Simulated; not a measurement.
Below is a relaxed structure of CrGe. It was relaxed at this level from a Materials Project cell.

These are results of DFT PBE, scalar-relativistic, plane waves, PAW, not measurements. Cutoff 420 eV, Γ-centred mesh, Gaussian smearing, collinear spin.

```
Cr Ge
1.0
     4.76823    0.00000    0.00000
     0.00000    4.76823    0.00000
     0.00000    0.00000    4.76823
Cr Ge
4 4
Direct
  0.63695 0.63695 0.63695
  0.86305 0.36305 0.13695
  0.13695 0.86305 0.36305
  0.36305 0.13695 0.86305
  0.34485 0.34485 0.34485
  0.15515 0.65515 0.84485
  0.84485 0.15515 0.65515
  0.65515 0.84485 0.15515
```

Energies over the elements count from the elements' standard structures at the same level, with no fitted energy shifts.

**Question.** What space group does it have?

**Answer.** P2_13 (No. 198), the FeSi (B20) type. Conventional cell: a = 4.768 Å. Cr has 4 Ge at 2.41–2.50 Å, 3 Ge at 2.66 Å and 6 Cr at 2.92 Å; Ge has 4 Cr at 2.41–2.50 Å, 3 Cr at 2.66 Å and 6 Ge at 2.95 Å.

**Question.** What is its formation energy per atom?

**Answer.** +0.02 eV/atom. The formation energy is too near zero to say whether this cell lies below the elements.

**Question.** Is it a metal?

**Answer.** Yes, bands cross the Fermi level on the 8×8×8 mesh.

**Question.** Which magnetic moments does it keep?

**Answer.** 0.46 μB per atom net, the space between the atoms included; by site: Cr 0.9 (×4) μB.

The last run used collinear spin, an 8×8×8 mesh for its 8-atom cell and Gaussian smearing of 0.10 eV. For metals, differences of a few meV/atom aren't resolved. Another magnetic order may lie lower. A structure relaxed within its symmetry needn't be a true minimum.

Wall-clock times with 8 atoms in the input, where recorded: PBE single point, 13 s; PBE cell relaxation, 2.5 min. They ran on one thread of Intel Xeon 6975P-C (Granite Rapids). Launch command: `dft run input.yaml --threads 1 --pin off --max-ram 2560MiB --backend cpu --events-out ev --progress --plain --runs-dir out`. The times give a sense of scale, and aren't a controlled comparison. The hosts were shared with other jobs. The program was a development build.
